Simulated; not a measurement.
Crystal: CsPbCl3.

```
Pb Cs Cl
1.0
     5.60500    0.00000    0.00000
     0.00000    5.60500    0.00000
     0.00000    0.00000    5.60500
Pb Cs Cl
1 1 3
Cartesian
  2.8025 2.8025 2.8025
  0.0000 0.0000 0.0000
  2.8025 0.0000 2.8025
  0.0000 2.8025 2.8025
  2.8025 2.8025 0.0000
```

Base run:

| Property | Result |
| --- | --- |
| Program | unnamed code |
| Functional | PBE |
| Potentials or basis | all-electron LAPW, scalar-relativistic |
| Cutoff | 193 eV |
| Density cutoff | 773 eV |
| Basis error allowed | 0.002 eV/atom |
| k mesh | 5 × 5 × 5 |
| Occupations | fermi-dirac, width 0.05 eV |
| Spin | no spin polarisation |

Its results: pressure 1.7 GPa.

Task: After a change of settings the same cell gave: pressure -1.2 GPa. Which change was it?
A. functional from PBE to r2SCAN
B. functional from PBE to PBEsol; basis error allowed from 0.002 eV/atom to 0.001 eV/atom
C. functional from PBE to LDA
D. functional from PBE to PBEsol

Result: C.

LDA binds more tightly than PBE, so the same cell stands under less pressure.

Not every run made on this cell is shown here.

Run times: 6 timed runs behind this (inputs of 5 atoms) took 6.9 to 11 s of wall time each (median 8.4 s), on 4 threads of various AMD EPYC and Arm Neoverse processors. Of these: PBE single point, 6.9 s; PBEsol single point, 11 s. Each time covers all that its run computed. The hosts were shared with other jobs. The program was a development build.
